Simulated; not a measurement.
# Convergence of TaO2 with the k-point mesh

Computed with DFT r2SCAN, scalar-relativistic, plane waves, PAW.

```cif
data_structure
_symmetry_space_group_name_H-M 'P 1'
_symmetry_Int_Tables_number 1
_cell_length_a 5.0216
_cell_length_b 4.9494
_cell_length_c 2.8944
_cell_angle_alpha 90.797
_cell_angle_beta 89.499
_cell_angle_gamma 90.154
_cell_volume 71.93
loop_
_atom_site_label
_atom_site_type_symbol
_atom_site_fract_x
_atom_site_fract_y
_atom_site_fract_z
_atom_site_occupancy
Ta1 Ta 0.98661 0.00911 0.50205 1
Ta2 Ta 0.50455 0.48546 0.03219 1
O1 O 0.72038 0.29926 0.51383 1
O2 O 0.28375 0.69463 0.49590 1
O3 O 0.21364 0.21358 0.97265 1
O4 O 0.77763 0.76073 0.03442 1
```

The plane-wave cutoff is 500 eV and the occupation rule is Gaussian smearing, 0.1 eV. The spin treatment is unpolarised.

The atoms are held and the k-point mesh is swept. Energies are extrapolated to zero smearing and count from the reference run, 6×6×10. The cell was strained and its atoms displaced at random, so that forces don't vanish. The meshes are Γ-centred. Spin–orbit coupling is left out. Pressure is positive in compression.

Times are rough; the reference took 64 s on 1 thread of Oxide Virtual Turin-like Processor (Zen 5) (shared host), peak memory 0.77 GiB.

(1) One run gave ΔE = 973 meV/atom and P = 11.84 GPa. Which k-point mesh did it use, of 1×1×1, 2×2×2, 2×2×4, 4×4×4, 4×4×6, 4×4×8?

Answers

(1) 1×1×1. All runs:

```csv
mesh,ΔE (meV/atom),P (GPa),largest change of a force component (eV/Å),irreducible points,wall time (s)
1×1×1,973,11.84,3.874,1,6
2×2×2,-123,-5.47,0.573,8,7
2×2×4,8.57,-3.30,0.450,12,7.9
4×4×4,27.8,-3.06,0.536,36,14
4×4×6,0.21,-2.73,0.151,52,35
4×4×8,2.77,-3.03,0.267,68,36
6×6×10,0.00,-2.95,0.000,184,64
```